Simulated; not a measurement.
Be₂B from a semilocal functional to hybrids

```
Be B
1.0
     0.00000    2.33500    2.33500
     2.33500    0.00000    2.33500
     2.33500    2.33500    0.00000
Be B
2 1
Direct
  0.25000 0.25000 0.25000
  0.75000 0.75000 0.75000
  0.00000 0.00000 0.00000
```

All runs: unnamed code, plane waves and PAW, scalar-relativistic (no spin–orbit coupling), 6×6×6 k-mesh, Gaussian smearing of 0.05 eV, no spin polarisation. Semilocal reference PBE: gap zero (metallic on this mesh), pressure -8.4 GPa. The hybrids carry no U.

(1) How do gap and pressure depend on the exact exchange?

Results:

(1) 
```csv
functional,gap,pressure (GPa),cutoff (eV),core-seconds
HSE06-type hybrid with an exact-exchange fraction of 0.2,zero (metallic on this mesh),-9.1,420,14
HSE06-type hybrid with an exact-exchange fraction of 0.5,zero (metallic on this mesh),-9.9,420,14
HSE06-type hybrid with an exact-exchange fraction of 0.4,zero (metallic on this mesh),-9.7,420,14
HSE06-type hybrid with an exact-exchange fraction of 0.15,zero (metallic on this mesh),-8.9,420,14
PBE0-type hybrid with an exact-exchange fraction of 0.35,zero (metallic on this mesh),-9.7,420,14
```

On shared hosts the hybrid runs at the reference's cutoff took roughly 19 to 20 times the core time of the semilocal one on the same mesh, with some more bands.

Caveats: at least one run has a pressure over 8 GPa or diagonal stresses over 5 GPa apart; core times come from shared hosts and scatter; exact exchange suits metals badly: it thins the states at the Fermi level; filled bands differ between k-points; gaps are read on a coarse mesh; stress loosely converged; the mesh of this hybrid run is coarse for a metal.

Hardware for the timed runs behind this: 4 threads of Arm Neoverse V1. The machines were shared with other jobs. The program was a development build.
